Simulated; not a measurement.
## Computed properties of ScPd₃

```yaml
crystal:
  lattice:
    - [3.96900, 0.00000, 0.00000]
    - [0.00000, 3.96900, 0.00000]
    - [0.00000, 0.00000, 3.96900]
  atoms:
    - { symbol: Sc, position: [0.00000, 0.00000, 0.00000] }
    - { symbol: Pd, position: [0.00000, 0.50000, 0.50000] }
    - { symbol: Pd, position: [0.50000, 0.00000, 0.50000] }
    - { symbol: Pd, position: [0.50000, 0.50000, 0.00000] }
```

Atom numbers follow the list: Sc1, Pd2, Pd3, Pd4.

The cell is COD entry 1523568, as deposited and not checked against the literature; nothing was relaxed.

Spin polarisation is left out, and whether a magnetic state lies lower isn't shown here.

Levels of theory: DFT, PBE, all-electron LAPW, scalar-relativistic; DFT, PBE, PAW with the program's default frozen-core files, scalar-relativistic.

For LAPW: a Γ-centred 8×8×8 k mesh, Fermi–Dirac smearing of 0.05 eV, basis error target 1 meV/atom, no spin polarisation. PAW takes a cutoff of 420 eV at this cell. The runs share mesh, smearing and spin set-up. Values come from LAPW unless marked.

* Pressure at this cell: 4.35 GPa
* Bader charges (from the PAW run): Sc1 +1.58, Pd2 -0.53 e
* Band gap: none: with an odd electron count and no spin polarisation the bands can't all be full, a metal in this set-up (spin order or a larger cell could open a gap)
* Volume per atom: 15.63 Å³

Problem. Give the computed value. Löwdin charges (with 1.21 e of the cell spilling out of the atomic basis, so their sizes and signs hang on that basis).

Solution. Sc1 -0.58, Pd2 0.60 e.

Problem. Density of states at the Fermi level (0.2 eV bin): what does the calculation give?

Solution. 2.74 states/eV per cell.

Time and hardware: of two timed runs behind this (inputs of 4 atoms), the shorter took 18 s of wall time and the longer 50 s, on one thread of AMD EPYC 9R14 (Zen 4). Launch command: `dft run input.yaml --threads 1 --pin off --max-ram 3072MiB --backend cpu --events-out ev --progress --plain --runs-dir out`. The hosts were shared with other jobs. The program was a development build.
